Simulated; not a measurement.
# SnS (Herzenbergite): from the listed structure to its properties, part 3 of 4

This session takes SnS (Herzenbergite) and sets out to relax cell and atoms and repeat the electronic structure at other levels of theory.

unnamed code; DFT PBE+D3(BJ), scalar-relativistic, plane waves, PAW. Earlier steps stand in the parts before. Steps at another level of theory say so in their titles or inputs.

## 4. Relaxation repeated

The COD cell was measured well above room temperature, so it is larger than a cold one.

File input.yaml:

```yaml
crystal:
  lattice:
    - [2.027446445, -5.6726331076, 0.0]
    - [2.027446445, 5.6726331076, 0.0]
    - [0.0, 0.0, 4.0613781566]
  atoms:
    - { symbol: Sn, position: [0.8768308785, 0.1231691215, 0.25] }
    - { symbol: Sn, position: [0.1231691215, 0.8768308785, 0.75] }
    - { symbol: S, position: [0.647833313, 0.352166687, 0.25] }
    - { symbol: S, position: [0.352166687, 0.647833313, 0.75] }
basis:
  ecutwfc: 420
kpoints:
  mp_grid: { grid: [10, 10, 10] }
hamiltonian:
  xc: pbe
  dispersion: d3bj
scf:
  occupations: { method: gaussian, width: 0.02 }
output:
  forces: true
  stress: true
  eigenvalues: true
  write_density: true
  write_potential: true
  elf: true
  volumetric_format: npy
relax:
  adjacent_minimum: "off"
  f_tol: 0.005
  max_steps: 80
  cell: { stress_tol: 0.05 }
```

Launch:

```console
$ dft run input.yaml --threads 4 --pin off --max-ram 10240MiB --backend cpu --events-out ev --progress --plain --runs-dir out
```

Output, shortened:

```text
Warning: RAYON_NUM_THREADS=4 ignored (pool sized by the plan → 4); use --threads N
[...]
Pseudopotentials: kind: paw
Pseudopotential: Sn, paw, valence charge 14, recommended cutoff 420 eV (normal), Sn.paw
Pseudopotential: S, paw, valence charge 6, recommended cutoff 420 eV (normal), S.paw
Functional definition: PBE
[...]
Crystal: 4 atoms, lattice volume = 93.419 Å³
[...]
  cell:  # Å, volume = 93.4195 Å³
    - [2.027446445, -5.6726331076, 0.0]
    - [2.027446445, 5.6726331076, 0.0]
    - [0.0, 0.0, 4.0613781566]
  atoms:
    - { symbol: Sn, position: [0.8768308785000001, 0.12316912149999992, 0.25] }
    - { symbol: Sn, position: [0.12316912149999992, 0.8768308785000001, 0.7500000000000001] }
    - { symbol: S, position: [0.647833313, 0.352166687, 0.25] }
    - { symbol: S, position: [0.352166687, 0.647833313, 0.7500000000000001] }
```

Run time: 17 s. Hardware: 4 threads of Arm Neoverse V1, shared host; peak memory 0.67 GiB.

Relaxation path:

| step | energy from step 1 (eV/cell) | largest force component (eV/Å) | pressure (GPa) | volume (Å³) |
| --- | --- | --- | --- | --- |
| 1 | 0.0000 | 0.0038 | 0.01 | 93.42 |
| 2 | 0.0000 | 0.0038 | 0.01 | 93.42 |

Step 1 is the start. Step 2 repeats the geometry before it on a plane-wave basis chosen anew for that cell, so its energy need not be comparable with the rows above.

Lengths and angles in the start's conventional setting:

|  | before | after | change |
| --- | --- | --- | --- |
| a (Å) | 4.055 | 4.055 | 0.0 % |
| b (Å) | 11.345 | 11.345 | 0.0 % |
| c (Å) | 4.061 | 4.061 | 0.0 % |
| volume (Å³/atom) | 23.35 | 23.35 | 0.0 % |
| shortest distance (Å) | 2.598 | 2.598 | 0.0 % |
| space group (0.01 Å) | Cmcm | Cmcm | same |

The run keeps the 8 symmetry operations of the start, so it could not have lowered the symmetry.

The maps below are laid out on this run's own conventional cell (a, b, c = 4.055, 11.345, 4.061 Å).

Density in a lattice plane of the grid's cell (edges 11.35 and 4.06 Å, at 0.000 of the third edge), which holds Sn and S.

Ten even steps from '0' (0.03 e/Å³) to '9' (15.60 e/Å³):
```
000000000000000000001310
000000000000000000003940
000000000000000000001310
000000000000000000000000
001310000000000000000000
004930000000000000000000
001310000000000000000000
000000000000000000000000
```
Columns run along the first of these edges and rows up along the second, over one cell in 24 and 8 even steps from the bottom left corner. Atoms in the plane (fractional): Sn at (0.12, 0.25), Sn at (0.88, 0.75), S at (0.35, 0.25), S at (0.65, 0.75).

ELF in the same plane.

Values, 6 rows by 12 columns:
```
0.47 0.09 0.07 0.04 0.14 0.08 0.09 0.86 0.42 0.64 0.16 0.15
0.47 0.09 0.07 0.04 0.14 0.08 0.09 0.86 0.42 0.64 0.16 0.15
0.25 0.36 0.26 0.29 0.79 0.66 0.03 0.66 0.79 0.29 0.26 0.36
0.47 0.15 0.16 0.64 0.42 0.86 0.09 0.08 0.14 0.04 0.07 0.09
0.47 0.15 0.16 0.64 0.42 0.86 0.09 0.08 0.14 0.04 0.07 0.09
0.25 0.35 0.26 0.29 0.79 0.66 0.03 0.66 0.79 0.29 0.26 0.35
```
Columns run along the first of these edges and rows up along the second, over one cell in 12 and 6 even steps from the bottom left corner. Atoms in the plane (fractional): Sn at (0.12, 0.25), Sn at (0.88, 0.75), S at (0.35, 0.25), S at (0.65, 0.75).

Both are smooth fields of the valence electrons: close to the nuclei they are not physical.

Outside the cores ELF peaks at 0.87 in the shell around S, 0.8 Å from S; 0.53 beside Sn, off the lines to its neighbours, 1.4 Å from Sn.

## 5. Level of theory: HSE06

input.yaml, as its differences from that of step 4:

```diff
@@ -13,6 +13,12 @@
 kpoints:
-  mp_grid: { grid: [10, 10, 10] }
+  mp_grid: { grid: [8, 8, 6] }
+  band_path:
+    path:
+      - [[0.0, 0.0, 0.0], [-0.5, 0.5, 0.0], [-0.28193518, 0.71806482, 0.0]]
+      - [[0.28193518, 0.28193518, 0.0], [0.0, 0.0, 0.0], [0.0, 0.0, 0.5], [0.28193518, 0.28193518, 0.5]]
+      - [[-0.28193518, 0.71806482, 0.5], [-0.5, 0.5, 0.5], [-0.5, 0.5, 0.0]]
+      - [[0.0, 0.0, 0.0], [0.0, 0.5, 0.0], [0.0, 0.5, 0.5], [0.0, 0.0, 0.5], [-0.5, 0.5, 0.5]]
+    npoints: 4
 hamiltonian:
-  xc: pbe
-  dispersion: d3bj
+  xc: hse06
 scf:
@@ -23,2 +29,5 @@
   eigenvalues: true
+  populations: true
+  dos: { projected: true, de: 0.02 }
+  bader: false
   write_density: true
@@ -27,6 +36 @@
   volumetric_format: npy
-relax:
-  adjacent_minimum: "off"
-  f_tol: 0.005
-  max_steps: 80
-  cell: { stress_tol: 0.05 }
```

Launch:

```console
$ dft run input.yaml --threads 4 --pin off --max-ram 10240MiB --backend cpu --events-out ev --progress --plain --runs-dir out
```

Output:

```text
Warning: output.stress: scf.convergence.dr2_threshold = 1e-7 eV (the SCF's general default) is looser than the 4e-10 eV advised for a printed stress (1e-10 eV for each atom of the cell: 4). What an SCF threshold leaves in a stress goes as its square root, and in the free energy as the threshold itself, and one threshold admits the most on a small cell: of the crystals measured, under no hybrid functional and no lock of the moments, on runs that ended without the residual-converged pass, on stresses that held no estimate of that error, the worst erred by over 100 MPa in a component at 1e-7 eV an atom and by under 5 at 1e-10. Set scf.convergence.dr2_threshold to 4e-10 eV or tighter. The threshold is an SCF's pass mark: one that does not reach it within its budget of iterations ends unconverged, or closes short of it on a stop that the run arms, and scf.convergence.dr2_threshold's page says what that costs each kind of run
Warning: output.stress: scf.exx.energy_threshold = 1e-6 eV is looser than the 4e-8 eV advised for a stress under a hybrid functional (1e-8 eV for each atom of the cell: 4). Every SCF of the exchange loop can meet its threshold on dr2 while the loop round them stops early: no threshold on dr2 bounds what that leaves in the stress. Set scf.exx.energy_threshold to 4e-8 eV or tighter. The threshold is the loop's pass mark: a loop that does not reach it within its budget of cycles ends unconverged, and scf.exx.energy_threshold's page has the law
Warning: RAYON_NUM_THREADS=4 ignored (pool sized by the plan → 4); use --threads N
[... 4 set-up lines as earlier in the session ...]
Functional definition: HSE06
  parameter a = 0.25
  parameter omega = 0.11/bohr
  exchange = pbe_x - a*pbe_x_sr(omega) + a*exact_x_sr(omega)
  correlation = pbe_c
Crystal: 4 atoms, lattice volume = 93.419 Å³
Basis set: ecut = 420 eV, 1829 PW (Γ), exchange–correlation on 90×90×60 points (8 copies of the dense FFT grid, shifted against one another)
Bands: 24, of which v1, the nominal top of the filled ones, is band 20 counted from 1 (19 counted from 0)
[... 1 set-up line as earlier in the session ...]
Space group: Cmcm (ITA 63), of the structure as read, at distance tolerance 4.5e-5 Å
k-points: 84 of 384
[... 3 set-up lines as earlier in the session ...]
PAW frozen core: Sn, regenerated for the run's functional, and the local potential with it (the file was generated under x = pbe(κ = 0.804, μ = 0.2195149727645171), c = pbe(β = 0.06672455060314922))
PAW frozen core: S, regenerated for the run's functional, and the local potential with it (the file was generated under x = pbe(κ = 0.804, μ = 0.2195149727645171), c = pbe(β = 0.06672455060314922))
[... 4 set-up lines as earlier in the session ...]
Functional: x = pbe(κ = 0.804, μ = 0.2195149727645171), c = pbe(β = 0.06672455060314922), warm-up for x = pbe(κ = 0.804, μ = 0.2195149727645171) + 0.25 (exact − pbe) at short range (hse, ω = 0.20786987370883472 Å⁻¹), c = pbe(β = 0.06672455060314922); HSE06 as pw.x's `hse` composes it (authors' and Libxc's form: `xc: wpbeh`)
SCF iter   1: F=—  HF=-13854.254357 eV  |F-HF|=—  |Δ(HF+E_count)|=         —  Δρ=1.76e-3  dr2=2.15e-3  ethr=1.77e-3  ⟨swp⟩=8.9  Hψ=8957  notcnv=1
preconditioner: auto → none  [insulator: Δε(μ)=0.275 eV  Ē_g=16.286 eV  σ=0.020 eV  W_gap=1.00  n_scr=26 (ndim 8)  ℏωp=24.3 eV  f_vac=0.000  D(μ)=0.00/eV (n_scr^D=0)]
SCF iter   2: F=—  HF=-13854.255855 eV  |F-HF|=—  |Δ(HF+E_count)|=   1.50e-3  Δρ=8.30e-4  dr2=5.63e-4  ethr=5.38e-6  ⟨swp⟩=6.0  Hψ=7095  notcnv=0  defer=102
SCF iter   3: F=—  HF=-13854.256015 eV  |F-HF|=—  |Δ(HF+E_count)|=   1.59e-4  Δρ=3.82e-4  dr2=2.33e-4  ethr=1.41e-6  ⟨swp⟩=4.3  Hψ=6076  notcnv=0  defer=23
iter 4 solved again at ethr=1.71e-8 eV; its pass at ethr=5.84e-7 eV (dr2=6.85e-6 eV) is discarded
SCF iter   4: F=-13854.256034 eV  HF=-13854.256030 eV  |F-HF|=3.62e-6  |Δ(HF+E_count)|=   1.57e-5  Δρ=9.17e-5  dr2=5.42e-6  ethr=1.71e-8  ⟨swp⟩=4.5  Hψ=9614  notcnv=0  defer=4
eigensolver tolerance schedule: the retry pair's looser diagonalisation over-reported the residual by 0.26 of it (diagonalisation noise at 0.27 of the residual, at the tolerance the schedule requests for it); recorded, not acted on — ethr = c·dr2/N_el stays at c = 1.0e-1
SCF 1 stopped early in 4 iterations: F = -13854.256034 eV  dr2 = 5.42e-6
[... 2 set-up lines as earlier in the session ...]
Functional: x = pbe(κ = 0.804, μ = 0.2195149727645171) + 0.25 (exact − pbe) at short range (hse, ω = 0.20786987370883472 Å⁻¹), c = pbe(β = 0.06672455060314922); HSE06 as pw.x's `hse` composes it (authors' and Libxc's form: `xc: wpbeh`)
Exchange kernel: α = 0.2500, screened, ω = 0.2079 Å⁻¹, Wigner–Seitz truncation, v(0) = 1046.8907 eV·Å³, q-mesh 8×8×6, nearest image of the exchange supercell L = 24.37 Å, pair-density grid 24×24×18, without the augmentation charges, whose exchange is taken in its separable form by FFT convolution over the k-point mesh (sized by the pseudopotential files, 27×40×30 at the most), smooth part of the exact exchange by density-matrix convolution
Frozen-core exchange: fock
SCF iter   1: F=—  HF=-13863.386155 eV  |F-HF|=—  |Δ(HF+E_count)|=         —  Δρ=5.22e-3  dr2=2.02e-2  ethr=1.36e-7  ⟨swp⟩=11.0  Hψ=12375  notcnv=0
preconditioner: auto → none  [insulator: Δε(μ)=0.645 eV  Ē_g=18.302 eV  σ=0.020 eV  W_gap=1.00  n_scr=26 (ndim 8)  ℏωp=24.3 eV  f_vac=0.000  D(μ)=0.00/eV (n_scr^D=0)]
SCF iter   2: F=—  HF=-13863.379276 eV  |F-HF|=—  |Δ(HF+E_count)|=   6.88e-3  Δρ=2.01e-3  dr2=3.83e-3  ethr=1.36e-7  ⟨swp⟩=5.3  Hψ=8985  notcnv=0
SCF iter   3: F=—  HF=-13863.390093 eV  |F-HF|=—  |Δ(HF+E_count)|=   1.08e-2  Δρ=1.18e-3  dr2=1.75e-3  ethr=1.36e-7  ⟨swp⟩=5.7  Hψ=8531  notcnv=0  defer=1
SCF iter   4: F=—  HF=-13863.389548 eV  |F-HF|=—  |Δ(HF+E_count)|=   5.46e-4  Δρ=1.62e-4  dr2=8.70e-5  ethr=1.36e-7  ⟨swp⟩=5.0  Hψ=8002  notcnv=0
SCF iter   5: F=—  HF=-13863.389795 eV  |F-HF|=—  |Δ(HF+E_count)|=   2.48e-4  Δρ=1.71e-4  dr2=4.06e-5  ethr=1.25e-7  ⟨swp⟩=5.0  Hψ=6076  notcnv=0
SCF iter   6: F=-13863.389784 eV  HF=-13863.389785 eV  |F-HF|=5.75e-7  |Δ(HF+E_count)|=   1.07e-5  Δρ=3.68e-5  dr2=3.59e-6  ethr=9.40e-8  ⟨swp⟩=3.0  Hψ=4231  notcnv=0
SCF 2 stopped early in 6 iterations: F = -13863.389784 eV  dr2 = 3.59e-6
  Residual-converged pass: ⟨swp⟩=4.9  Hψ=6876  notcnv=0  max |occ|·‖R‖ = 6.6e-6 eV (tolerance 6.7e-6 eV)  dr2=3.34e-6  dr2_onsite=1.31e-7  max |Δocc| = 2.6e-124
hybrid outer 1: dexx = +1.253e-2 eV, tail = 1.18e-4 eV
Exchange kernel: α = 0.2500, screened, ω = 0.2079 Å⁻¹, Wigner–Seitz truncation, v(0) = 1046.8907 eV·Å³, q-mesh 8×8×6, nearest image of the exchange supercell L = 24.37 Å, pair-density grid 24×24×18, without the augmentation charges, whose exchange is taken in its separable form by FFT convolution over the k-point mesh (sized by the pseudopotential files, 27×40×30 at the most), smooth part of the exact exchange by density-matrix convolution
Frozen-core exchange: fock
SCF iter   1: F=—  HF=-13863.389147 eV  |F-HF|=—  |Δ(HF+E_count)|=         —  Δρ=3.09e-5  dr2=2.06e-6  ethr=1.47e-6  ⟨swp⟩=4.2  Hψ=4468  notcnv=0
preconditioner: auto → none  [insulator: Δε(μ)=0.662 eV  Ē_g=18.307 eV  σ=0.020 eV  W_gap=1.00  n_scr=26 (ndim 8)  ℏωp=24.3 eV  f_vac=0.000  D(μ)=0.00/eV (n_scr^D=0)]
SCF iter   2: F=—  HF=-13863.389153 eV  |F-HF|=—  |Δ(HF+E_count)|=   6.07e-6  Δρ=2.35e-5  dr2=6.66e-7  ethr=4.50e-9  ⟨swp⟩=5.0  Hψ=6808  notcnv=0
SCF iter   3: F=—  HF=-13863.389152 eV  |F-HF|=—  |Δ(HF+E_count)|=   1.60e-7  Δρ=9.99e-6  dr2=1.10e-7  ethr=1.46e-9  ⟨swp⟩=3.8  Hψ=4393  notcnv=0
SCF iter   4: F=—  HF=-13863.389153 eV  |F-HF|=—  |Δ(HF+E_count)|=   3.87e-7  Δρ=4.97e-6  dr2=2.20e-8  ethr=1.20e-10  ⟨swp⟩=5.0  Hψ=6330  notcnv=0  defer=1
SCF iter   5: F=—  HF=-13863.389153 eV  |F-HF|=—  |Δ(HF+E_count)|=   2.64e-9  Δρ=1.63e-6  dr2=2.41e-9  ethr=4.56e-11  ⟨swp⟩=3.0  Hψ=4335  notcnv=0  defer=1
SCF iter   6: F=-13863.389153 eV  HF=-13863.389153 eV  |F-HF|=7.71e-10  |Δ(HF+E_count)|=   1.10e-8  Δρ=7.92e-7  dr2=9.88e-10  ethr=2.94e-12  ⟨swp⟩=5.0  Hψ=6861  notcnv=0  defer=2
SCF 3 converged in 6 iterations: F = -13863.389153 eV  dr2 = 9.88e-10
  Residual-converged pass: ⟨swp⟩=2.9  Hψ=3971  notcnv=0  max |occ|·‖R‖ = 6.3e-7 eV (tolerance 6.3e-7 eV)  dr2=9.94e-10  dr2_onsite=6.03e-11  max |Δocc| = 5.3e-128
hybrid outer 2: dexx = +2.024e-6 eV, tail = 5.58e-8 eV, Δε = 3.34e-3 eV (about 1.17e-4 eV left of the loop's levels), ΔF = 2.27e-2 eV/Å (tail 4.84e-3)
Exchange kernel: α = 0.2500, screened, ω = 0.2079 Å⁻¹, Wigner–Seitz truncation, v(0) = 1046.8907 eV·Å³, q-mesh 8×8×6, nearest image of the exchange supercell L = 24.37 Å, pair-density grid 24×24×18, without the augmentation charges, whose exchange is taken in its separable form by FFT convolution over the k-point mesh (sized by the pseudopotential files, 27×40×30 at the most), smooth part of the exact exchange by density-matrix convolution
Frozen-core exchange: fock
SCF iter   1: F=—  HF=-13863.389152 eV  |F-HF|=—  |Δ(HF+E_count)|=         —  Δρ=1.24e-6  dr2=2.72e-9  ethr=6.98e-10  ⟨swp⟩=5.7  Hψ=5333  notcnv=0
preconditioner: auto → none  [insulator: Δε(μ)=0.662 eV  Ē_g=18.306 eV  σ=0.020 eV  W_gap=1.00  n_scr=26 (ndim 8)  ℏωp=24.3 eV  f_vac=0.000  D(μ)=0.00/eV (n_scr^D=0)]
SCF iter   2: F=-13863.389152 eV  HF=-13863.389152 eV  |F-HF|=2.55e-11  |Δ(HF+E_count)|=  3.17e-10  Δρ=3.20e-7  dr2=4.99e-10  ethr=5.35e-12  ⟨swp⟩=4.0  Hψ=5602  notcnv=0
SCF 4 converged in 2 iterations: F = -13863.389152 eV  dr2 = 4.99e-10
  Residual-converged pass: ⟨swp⟩=3.6  Hψ=4724  notcnv=0  max |occ|·‖R‖ = 5.5e-7 eV (tolerance 5.5e-7 eV)  dr2=4.98e-10  dr2_onsite=3.11e-12  max |Δocc| = 1.2e-129
hybrid outer 3: dexx = +2.193e-9 eV, tail = 1.08e-9 eV, Δε = 2.13e-5 eV (about 3.21e-6 eV left of the loop's levels), ΔF = 5.86e-5 eV/Å (tail 5.12e-4)
NSCF: frozen V_eff on 48 k-points
hybrid SCF converged: 3 outer / 14 inner (+4 warm-up), last move |dexx| = 2.19e-9 eV, tail = 1.08e-9 eV
Stability not checked: this state was not tested for a lower state beside it, because the functional holds exact exchange (a hybrid, or Hartree-Fock), whose exchange loop this test does not read (fock_operator; see scf.lower_state_search)
Free energy (F): -13863.389152 eV
Frozen-core exchange: fock
Harris-Foulkes:  -13863.389152 eV  (|F-HF|=2.55e-11)
Internal energy: -13863.389152 eV  (E = F + TS)
E sigma→0 (E₀):  -13863.389152 eV
Fermi energy:    9.013776 eV
--- Per-component energies (eV) ---
  E_band       = -252.322939
  E_kinetic    = 582.622241
  E_local      = -2070.153110  (includes V_loc(G=0)·N_el)
  E_nonlocal   = -10.530542
  E_hartree    = 1197.201680
  E_xc         = -758.327624
  E_vxc        = -295.528952  (∫ρ·V_xc dr)
  E_exx        = -94.898328  (= α·E_x^exact, valence–valence)
  E_paw        = -9585.325962  (= ΣΔE_a)
  E_vpaw       = -663.339428  (= ΣTr[D̂ρ^β])
  E_aug_tail   = 0.000002  (compensation charges beyond the density's cutoff)
  E_ewald      = -3124.308558
  E_core_change = 0.331049  (= ΣΔE_core)
  E_smearing   = -0.000000  (= −TS)
  E_closure    = -0.000000  (closes the sum)
  Σ components = -13863.389152   (vs F -13863.389152, Δ=0.00e0)
--- Forces (eV/Å), atoms counted from 1 ---
  atom   1  Sn     0.00000000     0.21466468     0.00000000
  atom   2  Sn     0.00000000    -0.21466468     0.00000000
  atom   3  S      0.00000000    -0.23155319     0.00000000
  atom   4  S      0.00000000     0.23155319     0.00000000
  max |Σ_I F_I| component: 0.00e0 eV/Å
--- Stress (GPa, compression-positive) ---
        1.048535       0.000000       0.000000
        0.000000       0.216429       0.000000
        0.000000       0.000000       1.050730
  P = ⅓ Tr σ = 0.7719 GPa (7.719 kbar)
--- Band table (eV; the first three rows and the last of 84) ---
  k-point 0: bands = ["-15.0378", "-15.0334", "-15.0203", "-15.0173", "-15.0031", "-14.9982", "-14.9677", "-14.9519", "-14.9482", "-14.9074", "-7.0661", "-5.0270", "2.1081", "2.1805", "3.3773", "4.1698", "4.5889", "5.5378", "6.1033", "7.7083", "12.6393", "13.3359", "13.5103", "14.1303"]
  k-point 1: bands = ["-15.0307", "-15.0298", "-15.0248", "-15.0221", "-15.0091", "-14.9863", "-14.9676", "-14.9503", "-14.9470", "-14.9137", "-6.8859", "-5.0455", "1.3068", "2.2501", "2.8244", "4.7999", "4.8191", "5.7218", "6.6335", "7.5770", "12.3510", "12.5699", "13.1509", "13.7978"]
  k-point 2: bands = ["-15.0330", "-15.0314", "-15.0256", "-15.0220", "-15.0002", "-14.9704", "-14.9687", "-14.9474", "-14.9454", "-14.9296", "-6.3882", "-5.2264", "0.4508", "1.3159", "3.2155", "5.0106", "5.4247", "6.0915", "7.5736", "7.6508", "10.9674", "11.1717", "11.2190", "12.1407"]
  k-point 83: bands = ["-15.0328", "-15.0328", "-15.0231", "-15.0231", "-14.9934", "-14.9934", "-14.9489", "-14.9489", "-14.9350", "-14.9350", "-5.6618", "-5.6618", "-0.2862", "-0.2862", "5.9296", "5.9296", "6.1683", "6.1683", "7.4625", "7.4625", "11.0836", "11.0836", "11.5673", "11.5673"]
--- Löwdin populations: 4 sites ---
  site symbol       q [e]
     0     Sn     13.4804
     1     Sn     13.4804
     2      S      6.4387
     3      S      6.4387
  spilling = 0.004046 (of n_electrons = 40.000000)
```

It took 21 min on 4 threads of Arm Neoverse V1, shared host; peak memory 6.7 GiB.

Per atom:

| atom | Löwdin electrons |
| --- | --- |
| Sn1 | 13.48 |
| Sn2 | 13.48 |
| S3 | 6.44 |
| S4 | 6.44 |

The Löwdin counts miss 0.16 of the 40 electrons, which the atomic orbitals do not span, so they are no charges.

bands.tsv at the labelled points (eV, zero at the valence-band top; the bands nearest the gap):

```tsv
point	band 17	band 18	band 19	band 20	band 21	band 22	band 23	band 24
Γ	-4.25	-3.30	-2.73	-1.12	3.81	4.50	4.68	5.30
Y	-3.29	-2.75	-2.56	-1.17	0.51	3.94	4.11	4.75
C0	-2.78	-2.77	-1.72	0.00	1.35	1.44	2.35	2.53
Σ0	-2.78	-2.77	-1.72	0.00	1.35	1.44	2.35	2.53
Γ	-4.25	-3.30	-2.73	-1.12	3.81	4.50	4.68	5.30
Z	-2.78	-2.78	-0.64	-0.64	1.25	1.25	2.12	2.12
A0	-4.29	-4.29	-2.61	-2.61	2.81	2.81	5.18	5.18
E0	-4.29	-4.29	-2.61	-2.61	2.81	2.81	5.18	5.18
T	-2.67	-2.67	-1.37	-1.37	2.25	2.25	2.73	2.73
Y	-3.29	-2.75	-2.56	-1.17	0.51	3.94	4.11	4.75
Γ	-4.25	-3.30	-2.73	-1.12	3.81	4.50	4.68	5.30
S	-2.94	-2.69	-1.18	-0.22	1.54	1.61	1.71	3.01
R	-5.02	-5.02	-2.57	-2.57	2.84	2.84	5.33	5.33
Z	-2.78	-2.78	-0.64	-0.64	1.25	1.25	2.12	2.12
T	-2.67	-2.67	-1.37	-1.37	2.25	2.25	2.73	2.73
```

Highest filled and lowest empty level along the path:

```
distance (1/Å)  highest filled (eV)  lowest empty (eV)
          0.00                -1.12               3.81
          0.55                -1.17               0.51
          1.23                 0.00               1.35
          1.88                -1.14               2.98
          2.68                -1.03               1.81
          3.53                -3.12               3.60
          4.09                -1.47               1.42
          4.81                -0.50               1.27
          5.41                -1.14               3.17
          6.22                -1.36               2.01
          7.00                -2.78               3.22
          7.76                -0.75               1.41
```

States per cell in windows of 1 eV, from dos.tsv and pdos.tsv (zero at the valence-band top):

| from | to | total | Sn 5s | Sn 5p | S 3p |
| --- | --- | --- | --- | --- | --- |
| -8 | -7 | 1.59 | 0.81 | 0.10 | 0.54 |
| -7 | -6 | 0.59 | 0.17 | 0.10 | 0.25 |
| -6 | -5 | 1.45 | 0.08 | 0.47 | 0.86 |
| -5 | -4 | 2.34 | 0.08 | 0.66 | 1.55 |
| -4 | -3 | 2.72 | 0.10 | 0.52 | 2.03 |
| -3 | -2 | 2.46 | 0.25 | 0.32 | 1.84 |
| -2 | -1 | 2.37 | 0.55 | 0.41 | 1.32 |
| -1 | 0 | 0.49 | 0.15 | 0.06 | 0.26 |
| 0 | 1 | 0.02 | 0.00 | 0.01 | 0.00 |
| 1 | 2 | 1.29 | 0.09 | 0.87 | 0.15 |

The solved bands begin to run out at 2.1 eV, so nothing above is shown.

Below -8 eV lie 26 or so more states.

Axes a, b and c in the maps are those of this run's conventional cell (a, b, c = 4.055, 11.345, 4.061 Å).

Density in a lattice plane of the grid's cell (edges 11.35 and 4.06 Å, at 0.000 of the third edge), which holds Sn and S.

Ten even steps from '0' (0.03 e/Å³) to '9' (15.66 e/Å³):
```
000000000000000000001310
000000000000000000003940
000000000000000000001310
000000000000000000000000
001310000000000000000000
004930000000000000000000
001310000000000000000000
000000000000000000000000
```
Columns run along the first of these edges and rows up along the second, over one cell in 24 and 8 even steps from the bottom left corner. Atoms in the plane (fractional): Sn at (0.12, 0.25), Sn at (0.88, 0.75), S at (0.35, 0.25), S at (0.65, 0.75).

ELF in the same plane.

Ten even steps from '0' (0.00) to '9' (0.86):
```
411110023310079879722125
610000000000189109820004
411110023310079879722125
244321379972027997312344
452122797897001332001111
640002890198100000000001
452122797897001332001111
244321379972027997312344
```
Columns run along the first of these edges and rows up along the second, over one cell in 24 and 8 even steps from the bottom left corner. Atoms in the plane (fractional): Sn at (0.12, 0.25), Sn at (0.88, 0.75), S at (0.35, 0.25), S at (0.65, 0.75).

Both are smooth fields of the valence electrons: close to the nuclei they are not physical.

The highest ELF values outside the cores: 0.87 in the shell around S, 0.8 Å from S; 0.56 beside Sn, off the lines to its neighbours, 1.4 Å from Sn.

[end of part 3 of 4]
